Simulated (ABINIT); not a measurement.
# MoPd (R-3m) in ABINIT: phonons with LDA

Aim: the phonons of MoPd with LDA.

Program: ABINIT 10.8.3 (patched build). These are calculated values, not measurements. Logs are shortened: lines on timing, memory, paths and dates and some standing lists are left out, and cuts for length are marked. The log counts tension as positive stress, the text compression.

### 1 The undisturbed crystal

The structure is trigonal, space group R-3m (No. 166). Conventional cell: a = 2.775 Å, b = 2.775 Å, c = 13.934 Å, α = 90.00°, β = 90.00°, γ = 120.00°. Pd (site symmetry -3m) is surrounded by 6 Pd at 2.78 Å and 6 Mo at 2.82 Å. Mo (site symmetry -3m) is surrounded by 6 Mo at 2.78 Å and 6 Pd at 2.82 Å.

The cell comes from a database or a generator and needn't be the stable form of this composition.

### 2 Phonons, LDA (cell relaxed at zero pressure by an earlier run)

The input, run.abi:

```
# Datasets
ndtset 2

# Pseudopotentials
pp_dirpath "./"
pseudos "Pd.upf, Mo.upf"

# Structure
acell 4.8192368546 4.8192368546 4.8192368528 Angstrom
rprim
     0.2815863530     0.1625739559     0.9456631719
    -0.2815863530     0.1625739559     0.9456631719
     0.0000000000    -0.3251479120     0.9456631722
ntypat 2
znucl 46 42
natom 2
typat 1 2
chkprim 0
chksymtnons 0
tolsym 1.0e-6
xred
            1/2            1/2            1/2
            0.0            0.0            0.0

# Plane-wave basis
ecut 1115.666836 eV
ecutsm 0.5

# k points
ngkpt 12 12 12
nshiftk 1
shiftk 0.0 0.0 0.0

# Exchange and correlation
ixc 7

# Bands and occupations
nband 24
occopt 4
tsmear 0.00499791

# SCF cycle
nstep 80

# Output
prteig 0
prtebands 0
prtwf 0
prtden 0
prtpot 0

# Dataset 1: ground state
kptopt1 1
tolvrs1 1.0e-15
prtwf1 1
tolwfr1 1.0e-14
nbdbuf1 4
nline1 6

# Dataset 2: response at q = 0 to atomic displacements
rfphon2 1
rfatpol2 1 2
rfdir2 1 1 1
getwfk2 1
kptopt2 2
nqpt2 1
qpt2 0.0 0.0 0.0
tolvrs2 1.0e-8
```

The input, mrgddb.in:

```
merged_DDB
MoPd
2
runo_DS1_DDB
runo_DS2_DDB
```

The input, anaddb.abi:

```
ddb_filepath "merged_DDB"
output_file "anaddb.abo"
outdata_prefix "ana"
asr 2
chneut 0
dipdip 0
dieflag 0
enunit 0
eivec 1
nph1l 1
qph1l 0.0 0.0 0.0 1.0
```

Potentials or basis: PseudoDojo NC SR LDA v0.4.1 standard.

On the command line:

```
mpirun --bind-to none -np 4 abinit run.abi > log 2>&1
mrgddb < mrgddb.in > mrgddb.log 2>&1
anaddb anaddb.abi > anaddb.log 2>&1
```

run.abo:

```text
.Version 10.8.3 of ABINIT
 DATASET    1 : space group R-3 m (#166); Bravais hR (rhombohedral)
================================================================================
 Values of the parameters that define the memory need for DATASET  1.
     intxc =       0    ionmov =       0      iscf =       7    lmnmax =       6
     lnmax =       6     mgfft =      54  mpssoang =       3    mqgrid =    3001
     natom =       2  nloc_mem =       1    nspden =       1   nspinor =       1
    nsppol =       1      nsym =      12    n1xccc =    2501    ntypat =       2
    occopt =       4   xclevel =       1
       mpw =        2502          nfft =      157464          nkpt =         189
================================================================================
================================================================================

 DATASET    2 : space group R-3 m (#166); Bravais hR (rhombohedral)
================================================================================
 Values of the parameters that define the memory need for DATASET  2 (RF).
     intxc =       0      iscf =       7    lmnmax =       6     lnmax =       6
     mgfft =      54  mpssoang =       3    mqgrid =    3001     natom =       2
  nloc_mem =       1    nspden =       1   nspinor =       1    nsppol =       1
      nsym =      12    n1xccc =    2501    ntypat =       2    occopt =       4
   xclevel =       1
      nfft =      157464          nkpt =         868
================================================================================
================================================================================

--------------------------------------------------------------------------------
------------- Echo of variables that govern the present computation ------------
--------------------------------------------------------------------------------
 -outvars: echo values of preprocessed input variables --------
            acell      9.1070377911E+00  9.1070377911E+00  9.1070377877E+00 Bohr
              amu      1.06420000E+02  9.59400000E+01
          chkprim           0
      chksymtnons           0
             ecut      4.10000000E+01 Hartree
           ecutsm      5.00000000E-01 Hartree
           getwfk1          0
           getwfk2          1
                       outvar_i_n : Printing only first  50 k-points.
              ixc           7
           jdtset        1    2
                       outvar_i_n : Printing only first  50 k-points.
           kptopt1          1
           kptopt2          2
         kptrlatt       12    0    0      0   12    0      0    0   12
          kptrlen      6.15460212E+01
            natom           2
            nband1         24
            nband2         24
           nbdbuf1          4
           nbdbuf2          2
           ndtset           2
            ngfft          54      54      54
             nkpt1        189
             nkpt2        868
            nline1          6
            nline2          4
             nqpt1          0
             nqpt2          1
            nstep          80
             nsym          12
           ntypat           2
                       prtocc : prtvol=0, do not print more k-points.
                       prtocc : prtvol=0, do not print more k-points.
           occopt           4
        optdriver1          0
        optdriver2          1
           prtden           0
        prtebands           0
           prteig           0
            prtwf1          1
            prtwf2          0
           rfphon1          0
           rfphon2          1
            rprim      2.8158635300E-01  1.6257395590E-01  9.4566317190E-01
                      -2.8158635300E-01  1.6257395590E-01  9.4566317190E-01
                       0.0000000000E+00 -3.2514791200E-01  9.4566317220E-01
          spgroup         166
           tolsym      1.00000000E-06
           tolvrs1     1.00000000E-15
           tolvrs2     1.00000000E-08
           tolwfr1     1.00000000E-14
           tolwfr2     0.00000000E+00
           tsmear      4.99791000E-03 Hartree
            typat      1  2
                       outvars : Printing only first  50 k-points.
           xangst      4.2170573258E-17 -1.8929040982E-10  6.8360622150E+00
[... 219 lines left out ...]

 The perturbation idir=   2  ipert=   1 is
 symmetric of a previously calculated perturbation.
 So, its SCF calculation is not needed.
[... 9 lines left out ...]
 The perturbation idir=   3  ipert=   2 is
 symmetric of a previously calculated perturbation.
 So, its SCF calculation is not needed.

--------------------------------------------------------------------------------
 Perturbation wavevector (in red.coord.)   0.000000  0.000000  0.000000
 Perturbation : displacement of atom   1   along direction   1
 Found     2 symmetries that leave the perturbation invariant.
 symkpt : the number of k-points, thanks to the symmetries,
 is reduced to   476 .

--------------------------------------------------------------------------------

--------------------------------------------------------------------------------

 dfpt_looppert : total number of electrons, from k and k+q
  fully or partially occupied states are    3.200000E+01 and    3.200000E+01.
 Initialisation of the first-order wave-functions :
  ireadwf=   0

--- !BeginCycle
iteration_state: {dtset: 2, }
solver: {iscf: 7, nstep: 80, nline: 4, wfoptalg: 0, }
tolerances: {tolvrs: 1.00E-08, }
...

     iter   2DEtotal(Ha)        deltaE(Ha) residm    vres2
-ETOT  1   11.545514257817     -1.495E+04 1.504E+01 3.232E+04
 ETOT  2   6.7314401189940     -4.814E+00 6.367E-01 9.946E+03
 ETOT  3   6.2741412714984     -4.573E-01 7.990E-02 1.369E+01
 ETOT  4   6.2720864578166     -2.055E-03 4.490E-03 4.674E+00
 ETOT  5   6.2717949335217     -2.915E-04 1.045E-03 1.402E-02
 ETOT  6   6.2717954083598      4.748E-07 1.527E-04 2.564E-02
 ETOT  7   6.2717938324765     -1.576E-06 2.715E-05 2.006E-03
 ETOT  8   6.2717936965471     -1.359E-07 8.360E-06 5.422E-06
 ETOT  9   6.2717936960705     -4.766E-10 1.508E-06 1.507E-07
 ETOT 10   6.2717936965380      4.675E-10 4.705E-07 3.680E-10

 At SCF step   10       vres2   =  3.68E-10 < tolvrs=  1.00E-08 =>converged.
================================================================================

 ----iterations are completed or convergence reached----

 Mean square residual over all n,k,spin=   17.266E-11; max=  47.046E-08

 2DEtotal=    0.6271793697E+01 Ha. Also 2DEtotal=    0.170664200732E+03 eV
    (2DErelax=   -1.4956962112E+04 Ha. 2DEnonrelax=    1.4963233906E+04 Ha)
    (  non-var. 2DEtotal :    6.2717858963E+00 Ha)

--------------------------------------------------------------------------------
 Perturbation wavevector (in red.coord.)   0.000000  0.000000  0.000000
 Perturbation : displacement of atom   2   along direction   1
 Found     2 symmetries that leave the perturbation invariant.
 symkpt : the number of k-points, thanks to the symmetries,
 is reduced to   476 .

--------------------------------------------------------------------------------

--------------------------------------------------------------------------------

 dfpt_looppert : total number of electrons, from k and k+q
  fully or partially occupied states are    3.200000E+01 and    3.200000E+01.
 Initialisation of the first-order wave-functions :
  ireadwf=   0

--- !BeginCycle
iteration_state: {dtset: 2, }
solver: {iscf: 7, nstep: 80, nline: 4, wfoptalg: 0, }
tolerances: {tolvrs: 1.00E-08, }
...

     iter   2DEtotal(Ha)        deltaE(Ha) residm    vres2
-ETOT  1   10.160461936809     -6.627E+03 1.895E+01 5.178E+04
 ETOT  2   6.6454563091083     -3.515E+00 8.702E-01 7.480E+03
 ETOT  3   6.2770683840116     -3.684E-01 3.580E-02 5.386E+01
 ETOT  4   6.2739221007340     -3.146E-03 1.139E-02 2.366E-01
 ETOT  5   6.2738869225840     -3.518E-05 5.269E-04 2.649E-02
 ETOT  6   6.2738952193403      8.297E-06 2.779E-04 1.547E-01
 ETOT  7   6.2738849554052     -1.026E-05 1.966E-05 6.577E-04
 ETOT  8   6.2738849026090     -5.280E-08 9.083E-06 1.020E-06
 ETOT  9   6.2738849024171     -1.919E-10 9.810E-07 1.758E-08
 ETOT 10   6.2738849023607     -5.639E-11 3.208E-07 8.055E-10

 At SCF step   10       vres2   =  8.05E-10 < tolvrs=  1.00E-08 =>converged.
================================================================================

 ----iterations are completed or convergence reached----

 Mean square residual over all n,k,spin=   21.711E-11; max=  32.079E-08

 2DEtotal=    0.6273884902E+01 Ha. Also 2DEtotal=    0.170721105341E+03 eV
    (2DErelax=   -6.6311025193E+03 Ha. 2DEnonrelax=    6.6373764042E+03 Ha)
    (  non-var. 2DEtotal :    6.2738865944E+00 Ha)

================================================================================

 ---- first-order wavefunction calculations are completed ----

 ==> Compute Derivative Database <==

  Dynamical matrix, in cartesian coordinates,
   if specified in the inputs, asr has been imposed
     j1       j2             matrix element
  dir pert dir pert     real part    imaginary part

   1    1   1    1         0.0182069175         0.0000000000
   1    1   1    2        -0.0182069175         0.0000000000

   2    1   2    1         0.0182069064         0.0000000000
   2    1   2    2        -0.0182069064         0.0000000000
[... 10 lines left out ...]
   3    2   3    1        -0.0824234941         0.0000000000
   3    2   3    2         0.0824234941         0.0000000000

  Phonon wavevector (reduced coordinates) :  0.00000  0.00000  0.00000
 Phonon energies in Hartree :
   0.000000E+00  0.000000E+00  0.000000E+00  4.449265E-04  4.449266E-04
   9.466650E-04
 Phonon frequencies in cm-1    :
   0.000000E+00  0.000000E+00  0.000000E+00  9.765007E+01  9.765010E+01
   2.077690E+02

== END DATASET(S) ==============================================================
================================================================================

 -outvars: echo values of variables after computation  --------
            acell      9.1070377911E+00  9.1070377911E+00  9.1070377877E+00 Bohr
           etotal1    -2.0532750738E+02
           etotal2     6.2738849024E+00
            fcart1    -0.0000000000E+00 -0.0000000000E+00 -0.0000000000E+00
                      -0.0000000000E+00 -0.0000000000E+00 -0.0000000000E+00
            fcart2     0.0000000000E+00  0.0000000000E+00  0.0000000000E+00
                       0.0000000000E+00  0.0000000000E+00  0.0000000000E+00
            rprim      2.8158635300E-01  1.6257395590E-01  9.4566317190E-01
                      -2.8158635300E-01  1.6257395590E-01  9.4566317190E-01
                       0.0000000000E+00 -3.2514791200E-01  9.4566317220E-01
           strten1    -9.5598923264E-08 -9.5263332382E-08  3.1975146133E-05
                      -2.8560612055E-12  0.0000000000E+00  0.0000000000E+00
           strten2     0.0000000000E+00  0.0000000000E+00  0.0000000000E+00
                       0.0000000000E+00  0.0000000000E+00  0.0000000000E+00
           xangst      4.2170573258E-17 -1.8929040982E-10  6.8360622150E+00
                       0.0000000000E+00  0.0000000000E+00  0.0000000000E+00
             xred      5.0000000000E-01  5.0000000000E-01  5.0000000000E-01
                       0.0000000000E+00  0.0000000000E+00  0.0000000000E+00
 Calculation completed.
```

Wall time 9.3 min (4 MPI ranks of AMD EPYC 9R45 (Zen 5), shared host); peak memory 1.8 GiB.

What came out:

* Free energy: -5587.2461 eV
* Pressure: -0.3 GPa
* Band gap on the k mesh: none (metal or under the smearing width)
* Highest phonon frequency at Γ: 208 cm⁻¹

Phonon frequencies in cm⁻¹ (negative: imaginary):
```tsv
q point	frequencies
(0.000, 0.000, 0.000)	0 0 0 98 98 208
```
